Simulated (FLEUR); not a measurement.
# Sb (P2_1/m) in FLEUR: notebook, part 2 of 2

FLEUR MaX-R8.1 (later development tree). The steps go on from the part before.

### Step 3. Equation of state, LDA, 28.11 Å³/atom (volume scaled by 0.94)

The input, inp.xml:

```xml
<?xml version="1.0" encoding="UTF-8" standalone="no"?>
<fleurInput fleurInputVersion="0.39">
   <comment>
      Sb                                                                                                  
   </comment>
   <calculationSetup>
      <cutoffs Kmax="4.1" Gmax="12.7" GmaxXC="12.7" numbands="0"/>
      <scfLoop itmax="60" minDistance="0.00001" maxIterBroyd="15" imix="Anderson" alpha="0.05" precondParam="0.0" spinf="2.0" sdNocoIR="T"/>
      <coreElectrons ctail="T" frcor="F" kcrel="0" coretail_lmax="0"/>
      <xcFunctional name="vwn" relativisticCorrections="F"/>
      <magnetism jspins="1"/>
      <soc l_soc="F" theta="0.0" phi="0.0" spav="F"/>
      <expertModes spex="0" secvar="F"/>
      <geometryOptimization l_f="F" forcealpha="1.0" forcemix="BFGS" epsdisp="0.00001" epsforce="0.00001"/>
      <ldaU l_linMix="F" mixParam="0.05" spinf="1.0"/>
   </calculationSetup>
   <cell>
      <bzIntegration valenceElectrons="42.0" mode="hist" fermiSmearingEnergy="0.00183747">
         <kPointListSelection listName="default-1"/>
         <!-- k-points included here -->
         <xi:include xmlns:xi="http://www.w3.org/2001/XInclude" href="kpts.xml"> </xi:include>
      </bzIntegration>
      <!-- symmetry operations included here -->
      <xi:include xmlns:xi="http://www.w3.org/2001/XInclude" href="sym.xml"> </xi:include>
      <bulkLattice scale="0.9795861087">
         <bravaisMatrix>
            <row-1>    5.9004846309032892     0.0000000000000000     0.0000000000000000</row-1>
            <row-2>    0.0000000000000000     8.2156183417687423     0.0000000000000000</row-2>
            <row-3>   -0.0735386921388090     0.0000000000000000     8.3258536255211588</row-3>
         </bravaisMatrix>
      </bulkLattice>
   </cell>
   <atomSpecies>
      <species name="Antimony (Sb)" element="Sb" atomicNumber="51">
         <mtSphere radius="2.58" gridPoints="879" logIncrement="0.015"/>
         <atomicCutoffs lmax="10" lnonsphr="10"/>
         <electronConfig flipSpins="F">
            <coreConfig>(1s1/2) (2s1/2) (2p1/2) (2p3/2) (3s1/2) (3p1/2) (3p3/2) (4s1/2) (3d3/2) (3d5/2)</coreConfig>
            <valenceConfig>(4p1/2) (4p3/2) (5s1/2) (4d3/2) (4d5/2) (5p1/2) (5p3/2)</valenceConfig>
            <stateOccupation state="(5p1/2)" spinUp="0.500000" spinDown="0.500000"/>
            <stateOccupation state="(5p3/2)" spinUp="1.000000" spinDown="1.000000"/>
         </electronConfig>
         <energyParameters s="5" p="5" d="5" f="4"/>
         <lo type="SCLO" l="1" n="4" eDeriv="0"/>
         <lo type="SCLO" l="1" n="4" eDeriv="1"/>
         <lo type="SCLO" l="2" n="4" eDeriv="0"/>
         <lo type="SCLO" l="2" n="4" eDeriv="1"/>
         <lo type="SCLO" l="0" n="5" eDeriv="2"/>
         <lo type="SCLO" l="3" n="4" eDeriv="2"/>
      </species>
   </atomSpecies>
   <atomGroups>
      <atomGroup species="Antimony (Sb)">
         <relPos label="                   1">.0113890000 1.000/4.000 .2411660000</relPos>
         <relPos label="                   2">-.0113890000 -1.000/4.000 -.2411660000</relPos>
         <force calculate="T" relaxXYZ="TTT"/>
      </atomGroup>
   </atomGroups>
   <output dos="F" band="F" slice="F">
      <checks vchk="F" cdinf="F"/>
      <bandDOS minEnergy="-.5*Htr" maxEnergy="0.5*Htr" sigma="0.015" storeEVData="T"/>
      <vacuumDOS vacdos="F" integ="F" star="F" nstars="0" locx1="0.0" locy1="0.0" locx2="0.0" locy2="0.0" nstm="0" tworkf="0.0"/>
      <unfoldingBand unfoldBand="F" supercellX="1" supercellY="1" supercellZ="1"/>
      <plotting iplot="0" polar="F">
         <plot TwoD="T" vec1="  1.0  0.0  0.0" vec2="  0.0  1.0  0.0" vec3="  0.0  0.0  1.0" zero="  0.0  0.0  0.0" file="plot"/>
      </plotting>
      <chargeDensitySlicing numkpt="0" minEigenval="0.0" maxEigenval="0.0" nnne="0" pallst="F"/>
      <specialOutput eonly="F"/>
      <moessbauerParams electricFieldGradient="T" isomerShift="T" coreHyperfine="T" valenceHyperfine="T"/>
      <magneticCircularDichroism mcd="F" energyLo="-10.0" energyUp="0.0"/>
   </output>
  <!-- We include the file relax.xml here to enable relaxations (see documentation) -->
  <xi:include xmlns:xi="http://www.w3.org/2001/XInclude" href="relax.xml"> <xi:fallback/> </xi:include>
</fleurInput>
```

Potentials or basis: all-electron, FLAPW.

Run with:

```
$ inpgen -f crystal.txt -profile fastHighL
$ # inp.xml edited to the form shown
$ fleur_MPI
```

Standard output:

```text
Welcome to FLEUR        (www.flapw.de)
      MaX-Release 8.1          (www.max-centre.eu)

 ========== k-point set info ==========
 Selected k-point list: default-1
 k-point list type: mesh
 9 x 6 x 6
 Number of k points: 112

 ------------Calculation Setup---------------------------
 Number of MPI-tasks      :            1
 Number of PE/node        :            1
 Number of OMP-threads    :            1
 Most efficient MPI parallelization for:
           1           2           4           7           8          14          16          28          56         112
 Additional eigenvalue parallelization possible
 Number of basis functions:          551
 Approximate size of matrices (H+S) per k-point:         0.005 GB
 --------------------------------------------------------
 Iteration:     1   Distance:       4.95794851 me/bohr^3
 Iteration:     2   Distance:       4.64701503 me/bohr^3
 Iteration:     3   Distance:       1.40089262 me/bohr^3
 Iteration:     4   Distance:       0.21647699 me/bohr^3
 Iteration:     5   Distance:       0.18656206 me/bohr^3
 Iteration:     6   Distance:       0.04977018 me/bohr^3
 Iteration:     7   Distance:       0.00489006 me/bohr^3
 Iteration:     8   Distance:       0.00412382 me/bohr^3
 Iteration:     9   Distance:       0.00069440 me/bohr^3
 Iteration:    10   Distance:       0.00013522 me/bohr^3
 Iteration:    11   Distance:       0.00011721 me/bohr^3
 Iteration:    12   Distance:       0.00002319 me/bohr^3
 Iteration:    13   Distance:       0.00000302 me/bohr^3

 ********************************************************************
 Run finished successfully
 Stop message:
   all done
 ********************************************************************
```

out.xml (last iteration):

```text
<iteration numberForCurrentRun="   13" overallNumber="   13">
         <energyParameters units="Htr">
            <atomicEP atomType="1" spin="1" branch="5s" branchLowest="-5.00" branchHighest="0.57" value="-0.0849916554"/>
            <atomicEP atomType="1" spin="1" branch="5p" branchLowest="-3.28" branchHighest="1.21" value="0.1677348078"/>
            <atomicEP atomType="1" spin="1" branch="5d" branchLowest="-0.76" branchHighest="2.36" value="0.3877811762"/>
            <atomicEP atomType="1" spin="1" branch="4f" branchLowest="-9.99" branchHighest="1.72" value="0.5397010399"/>
[... 98 lines left out ...]
            </atomTypeDependentContributions>
            <tkbTimesEntropy value="0.0004450469"/>
            <freeEnergy value="-12956.2810671534"/>
            <extrapolationTo0K value="-12956.2808446300"/>
         </totalEnergy>
         <densityConvergence units="me/bohr^3">
            <chargeDensity spin="1" distance="0.0000030160"/>
         </densityConvergence>
      </iteration>
```

It took 2.2 min on 1 thread of Arm Neoverse V2, shared host; peak memory 0.1 GiB.

Results:

| Item | Value |
| --- | --- |
| Free energy | -352558.3684 eV |
| Band gap on the k mesh | none (metal or under the smearing width) |
| Valence electrons inside the program's atomic spheres | Sb 18.95 (radii Sb 2.58 bohr) |

### Step 4. Equation of state, LDA, 28.71 Å³/atom (volume scaled by 0.96)

Changes to inp.xml since step 3:

```diff
@@ -24,3 +24,3 @@
       <xi:include xmlns:xi="http://www.w3.org/2001/XInclude" href="sym.xml"> </xi:include>
-      <bulkLattice scale="0.9795861087">
+      <bulkLattice scale="0.9864848297">
          <bravaisMatrix>
```

Run with:

```
$ inpgen -f crystal.txt -profile fastHighL
$ # inp.xml edited to the form shown
$ fleur_MPI
```

Wall time 2.2 min (1 thread of Arm Neoverse V2, shared host); peak memory 0.1 GiB.

The run converged. Its results:

```yaml
Free_energy: -352558.3643 eV
Band_gap_on_the_k_mesh: none (metal or under the smearing width)
Valence_electrons_inside_the_program's_atomic_spheres: Sb 18.94 (radii Sb 2.58 bohr)
```

### Step 5. Equation of state, LDA, 29.90 Å³/atom

Changes to inp.xml since step 4:

```diff
@@ -24,3 +24,3 @@
       <xi:include xmlns:xi="http://www.w3.org/2001/XInclude" href="sym.xml"> </xi:include>
-      <bulkLattice scale="0.9864848297">
+      <bulkLattice scale="1.0000000000">
          <bravaisMatrix>
```

Run with:

```
$ inpgen -f crystal.txt -profile fastHighL
$ # inp.xml edited to the form shown
$ fleur_MPI
```

Run time: 2.4 min. Hardware: 1 thread of Arm Neoverse V2, shared host; peak memory 0.1 GiB.

It converged, with:

- Free energy: -352558.3299 eV
- Band gap on the k mesh: none (metal or under the smearing width)
- Valence electrons inside the program's atomic spheres: Sb 18.90 (radii Sb 2.58 bohr)

### Step 6. Equation of state, LDA, 31.10 Å³/atom (volume scaled by 1.04)

Changes to inp.xml since step 5:

```diff
@@ -24,3 +24,3 @@
       <xi:include xmlns:xi="http://www.w3.org/2001/XInclude" href="sym.xml"> </xi:include>
-      <bulkLattice scale="1.0000000000">
+      <bulkLattice scale="1.0131594038">
          <bravaisMatrix>
```

Potentials or basis: all-electron, FLAPW.

Run with:

```
$ inpgen -f crystal.txt -profile fastHighL
$ # inp.xml edited to the form shown
$ fleur_MPI
```

It took 2.5 min on 1 thread of Arm Neoverse V2, shared host; peak memory 0.1 GiB.

The run converged. Its results:

* Free energy: -352558.2668 eV
* Band gap on the k mesh: none (metal or under the smearing width)
* Valence electrons inside the program's atomic spheres: Sb 18.87 (radii Sb 2.58 bohr)

### Step 7. Equation of state, LDA, 31.70 Å³/atom (volume scaled by 1.06)

Changes to inp.xml since step 6:

```diff
@@ -24,3 +24,3 @@
       <xi:include xmlns:xi="http://www.w3.org/2001/XInclude" href="sym.xml"> </xi:include>
-      <bulkLattice scale="1.0131594038">
+      <bulkLattice scale="1.0196128224">
          <bravaisMatrix>
```

Run with:

```
$ inpgen -f crystal.txt -profile fastHighL
$ # inp.xml edited to the form shown
$ fleur_MPI
```

Wall time 2.6 min (1 thread of Arm Neoverse V2, shared host); peak memory 0.1 GiB.

The run converged. Its results:

```yaml
Free_energy: -352558.2264 eV
Band_gap_on_the_k_mesh: none (metal or under the smearing width)
Valence_electrons_inside_the_program's_atomic_spheres: Sb 18.86 (radii Sb 2.58 bohr)
```

### Step 8. Equation of state, LDA

No new run: the results of the series are fitted here.

What came out:

* Equilibrium volume: 28.16 Å³/atom (rough: see the caveat)
* Bulk modulus at fixed shape and positions: 64 GPa (rough)

Energy against volume, from the lowest point:
```csv
volume (Å³/atom),energy (meV/atom)
28.110,0.00
28.708,2.04
29.904,19.25
31.100,50.82
31.698,71.03
```

Caveat: the minimum lies near or beyond the end of the volumes run; the cell was scaled at fixed shape and fractional positions, which overstates the stiffness of a crystal with free parameters, most of all of layers and chains. Spin-orbit coupling is left out, which matters for the levels of Sb.
